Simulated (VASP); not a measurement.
# AlP (F-43m) in VASP: settings compared, part 2 of 2

VASP 6.6.1. Earlier steps stand in the parts before.

## 4. Electron localisation function, AM05+D4 (cell strained at random at fixed volume)

Input file INCAR:

```
SYSTEM = AlP
ALGO = Normal ; EDIFF = 1E-6
ENCUT = 900 ; GGA = AM
ISIF = 2 ; ISMEAR = 0
IVDW = 13 ; LASPH = .TRUE.
LCHARG = .TRUE. ; LELF = .TRUE.
LREAL = .FALSE. ; LWAVE = .FALSE.
NELM = 80 ; PREC = Accurate
SIGMA = 0.05
```

Input file KPOINTS:

```
k-points
0
G
  8 8 8
  0 0 0
```

Input file POSCAR:

```
AlP
1.0
   -0.0057030000      2.6856140000      2.7236070000
    2.6969980000      0.0206880000      2.6972170000
    2.7742370000      2.7364620000     -0.0565520000
P Al
1 1
Direct
    0.7500000000      0.7500000000      0.7500000000
    0.0000000000      0.0000000000      0.0000000000
```

Potentials or basis: VASP PAW PBE potentials, release 64 (P_h, Al).

Started as:

```
$ cat potpaw_PBE.64/P_h/POTCAR potpaw_PBE.64/Al/POTCAR > POTCAR
$ mpirun -np 1 vasp_std > vasp.out
```

OUTCAR:

```text
SYSTEM = AlP
   EDIFF = 1E-6
   ENCUT = 900
   GGA = AM
   ISIF = 2
   ISMEAR = 0
   IVDW = 13
   LASPH = .TRUE.
   LREAL = .FALSE.
   NELM = 80
   PREC = Accurate

 ion  position               nearest neighbor table
   1  0.750  0.750  0.750-   2 2.32   2 2.35   2 2.36   2 2.41
   2  0.000  0.000  0.000-   1 2.32   1 2.35   1 2.36   1 2.41

  LATTYP: Found a triclinic cell.
 ALAT       =     3.8143421124
 B/A-ratio  =     1.0027929678
 C/A-ratio  =     1.0141763172
 COS(alpha) =     0.0139966846
 COS(beta)  =     0.4854484540
 COS(gamma) =     0.5062658322

  Lattice vectors:

 A1 = (   2.6969980000,   0.0206880000,   2.6972170000)
 A2 = (  -0.0057030000,   2.6856140000,   2.7236070000)
 A3 = (  -0.0772390000,  -2.7157740000,   2.7537690000)

Analysis of symmetry for initial positions (statically):
=====================================================================
 Subroutine PRICEL returns:
 Original cell was already a primitive cell.

 Routine SETGRP: Setting up the symmetry group for a
 triclinic supercell.

 Subroutine GETGRP returns: Found  1 space group operations
 (whereof  1 operations were pure point group operations)
[... 198 lines left out ...]

 k-point     1 :       0.0000    0.0000    0.0000
  band No.  band energies     occupation
      1      -6.6501      2.00000
      2       4.7778      2.00000
      3       4.9097      2.00000
      4       4.9572      2.00000
      5       8.0809      0.00000
      6       9.1937      0.00000
      7       9.4694      0.00000
      8       9.6699      0.00000
[... 419 lines left out ...]
 k-point    40 :      -0.3750    0.0000    0.1250
  band No.  band energies     occupation
      1      -5.0199      2.00000
      2      -0.2000      2.00000
      3       3.1259      2.00000
      4       4.0319      2.00000
      5       8.4196      0.00000
      6       9.5714      0.00000
      7      10.2448      0.00000
      8      13.2027      0.00000

 [... further k-points ...]

------------------------ aborting loop because EDIFF is reached ----------------------------------------

  DFT-D4 for vdW energy calculation

  Edisp (eV):   -0.37561

  FORCE on cell =-STRESS in cart. coord.  units (eV):
  Direction    XX          YY          ZZ          XY          YZ          ZX
  --------------------------------------------------------------------------------------
  -------------------------------------------------------------------------------------
  Total      -0.07653     0.12842    -0.08183    -0.58776     0.21487     0.67765
  in kB      -3.02830     5.08138    -3.23799   -23.25622     8.50186    26.81314
  external pressure =       -0.39 kB  Pullay stress =        0.00 kB

 VOLUME and BASIS-vectors are now :
 -----------------------------------------------------------------------------
  energy-cutoff  :      900.00
  volume of cell :       40.49
      direct lattice vectors                 reciprocal lattice vectors
    -0.005703000  2.685614000  2.723607000    -0.182307919  0.188561955  0.180846822
     2.696998000  0.020688000  2.697217000     0.187813265 -0.186595365  0.184385715
     2.774237000  2.736462000 -0.056552000     0.177500444  0.181787892 -0.178880368

 POSITION                                       TOTAL-FORCE (eV/Angst)
 -----------------------------------------------------------------------------------
      4.09915      4.08207      4.02320        -0.061704     -0.257636      0.218175
      0.00000      0.00000      0.00000         0.061704      0.257636     -0.218175
 -----------------------------------------------------------------------------------
    total drift:                               -0.000242     -0.000051      0.000178

  FREE ENERGIE OF THE ION-ELECTRON SYSTEM (eV)
  ---------------------------------------------------
  free  energy   TOTEN  =       -10.9651712534 eV

  energy  without entropy=      -10.9651712534  energy(sigma->0) =      -10.96517125
```

OSZICAR:

```text
N       E                     dE             d eps       ncg     rms          rms(c)
DAV:   1     0.141783128077E+02    0.14178E+02   -0.43787E+03  4160   0.121E+03
DAV:   2    -0.104383502014E+02   -0.24617E+02   -0.23770E+02  5456   0.103E+02
DAV:   3    -0.109334176666E+02   -0.49507E+00   -0.49507E+00  5632   0.185E+01
DAV:   4    -0.109368585032E+02   -0.34408E-02   -0.34408E-02  6760   0.174E+00
DAV:   5    -0.109368646377E+02   -0.61345E-05   -0.61345E-05  5752   0.617E-02    0.335E+00
DAV:   6    -0.106378910571E+02    0.29897E+00   -0.65972E-01  4448   0.408E+00    0.173E+00
DAV:   7    -0.105889174668E+02    0.48974E-01   -0.21309E-01  5800   0.257E+00    0.599E-01
DAV:   8    -0.105890524982E+02   -0.13503E-03   -0.15050E-02  5352   0.925E-01    0.172E-01
DAV:   9    -0.105894575659E+02   -0.40507E-03   -0.76123E-04  6576   0.214E-01    0.518E-02
DAV:  10    -0.105895552972E+02   -0.97731E-04   -0.18672E-04  4432   0.946E-02    0.702E-03
DAV:  11    -0.105895646807E+02   -0.93835E-05   -0.19332E-05  6312   0.337E-02    0.482E-03
DAV:  12    -0.105895651779E+02   -0.49728E-06   -0.29054E-06  5384   0.116E-02
   1 F= -.10965171E+02 E0= -.10965171E+02  d E =-.581570E-12
```

What came out:

- Free energy: -10.9652 eV
- Pressure: 0.0 GPa
- Largest force: 0.343 eV/Å
- Band gap on the k mesh: 1.34 eV, indirect (least direct gap 3.12 eV)
- Dispersion energy per atom: -0.188 eV

Forces in eV/Å, atoms in the order of the input:
```
P   -0.062 -0.258  0.218
Al   0.062  0.258 -0.218
```

Caveat: the PAW data sets were made with another functional, which shifts forces and pressure a little.

## 5. The runs side by side

```csv
task,level,potentials or basis,cell,cutoff (eV),smearing,further INCAR settings,gap on the mesh (eV),pressure (GPa)
single point,PBE,"VASP PAW PBE potentials, release 54 (P, Al)",as given,520,gaussian 0.1 eV,ALGO = Fast; EDIFF = 1e-07; NBANDS = 11,1.57,2.6
single point,PBE,"VASP PAW PBE potentials, release 54 (P, Al)",as given,520,gaussian 0.1 eV,ALGO = Normal; EDIFF = 1.00e-06,1.57,2.6
electron localisation function,AM05+D4,"VASP PAW PBE potentials, release 64 (P_h, Al)",cell strained at random at fixed volume,900,gaussian 0.05 eV,ALGO = Normal; EDIFF = 1e-06,1.34,0.0
```

Alike in all rows: no spin polarisation; k mesh 8 × 8 × 8.

Caveats: the PAW data sets were made with another functional, which shifts forces and pressure a little (some runs).

Total energies depend on the potentials used, so only differences within one code and one set of settings carry meaning.

## 6. Against experiment

Step 2. A measured gap of AlP is 2.505 eV (indirect; 4.2 K; a printed reference work, data compilation); the calculated 1.57 eV misses it by -0.94 eV. The value is that of PBE on a finite k mesh, which can miss the band edges, without temperature or zero-point motion. Semilocal functionals fall short of measured gaps as a rule.

Step 3. A measured gap of AlP is 2.505 eV (indirect; 4.2 K; a printed reference work, data compilation); the calculated 1.57 eV misses it by -0.94 eV. The value is that of PBE on a finite k mesh, which can miss the band edges, without temperature or zero-point motion. Semilocal functionals fall short of measured gaps as a rule.
